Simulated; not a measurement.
A trial form of TiCo

Theory: DFT PBE, scalar-relativistic, plane waves, PAW. Cutoff 420 eV, Gaussian smearing, Γ-centred meshes. Cell and atoms relax first on a coarse mesh and then on a finer one. In between, the cell is made exact in the group found at 0.06 Å. In metals the finer mesh still leaves noise of several meV/atom or more. The steps can't lower the symmetry of their start. Collinear spin, starting moments Co 3.0 μB; they died out on the coarse mesh, so the last step has no spin.

The guess for TiCo was made by a generator: species swapped into a database cell of TePb (Fm-3m, No. 225), with Ti on the Te sites and Co on the Pb sites. Its size is a rough estimate.

```cif
data_structure
_symmetry_space_group_name_H-M 'P 1'
_symmetry_Int_Tables_number 1
_cell_length_a 3.3015
_cell_length_b 3.3015
_cell_length_c 3.3015
_cell_angle_alpha 60.000
_cell_angle_beta 60.000
_cell_angle_gamma 60.000
_cell_volume 25.45
loop_
_atom_site_label
_atom_site_type_symbol
_atom_site_fract_x
_atom_site_fract_y
_atom_site_fract_z
_atom_site_occupancy
Ti1 Ti 0.50000 0.50000 0.50000 1
Co1 Co 0.00000 0.00000 0.00000 1
```

Energies over the elements count from the elements' standard structures at the same level, with no fitted energy shifts.

Task: Describe the relaxed structure.

Result: The symmetry stays Fm-3m (No. 225). The end has the rock salt type. The volume per atom grows by 12.2 %, from 12.7 to 14.3 Å³. The shortest distance goes from 2.33 Å (Ti–Co) to 2.43 Å (Ti–Co). Conventional cell: a = 4.852 Å. Around Ti lie 6 Co at 2.43 Å and 12 Ti at 3.43 Å; around Co lie 6 Ti at 2.43 Å.

```cif
data_structure
_symmetry_space_group_name_H-M 'Fm-3m'
_symmetry_Int_Tables_number 225
_cell_length_a 4.8522
_cell_length_b 4.8522
_cell_length_c 4.8522
_cell_angle_alpha 90.000
_cell_angle_beta 90.000
_cell_angle_gamma 90.000
_cell_volume 114.24
loop_
_atom_site_label
_atom_site_type_symbol
_atom_site_symmetry_multiplicity
_atom_site_Wyckoff_symbol
_atom_site_fract_x
_atom_site_fract_y
_atom_site_fract_z
_atom_site_occupancy
Ti1 Ti 4 b 0.50000 0.00000 0.00000 1
Co1 Co 4 a 0.00000 0.00000 0.00000 1
```

Task: How does it come out in energy, and is it a metal?

Result:

| Property | Result |
| --- | --- |
| Energy over the elements | +0.08 eV/atom |
| Gap on the 20×20×20 mesh of the 2-atom cell | 0 eV (a metal) |

The separate elements lie lower, so it is unstable against them.

The last run used Gaussian smearing of 0.10 eV. Trial moments died out on the coarse mesh, so the last step has no spin; another magnetic start might hold. A structure relaxed within its symmetry needn't be a true minimum. In all, the 3 runs took 42 s on 1 thread of Arm Neoverse V2 (shared host). Another cell of TiCo relaxed alike but with spin, in Pm-3m (a Materials Project cell), lies 0.48 eV/atom lower, so this cell isn't the stable form at this level.
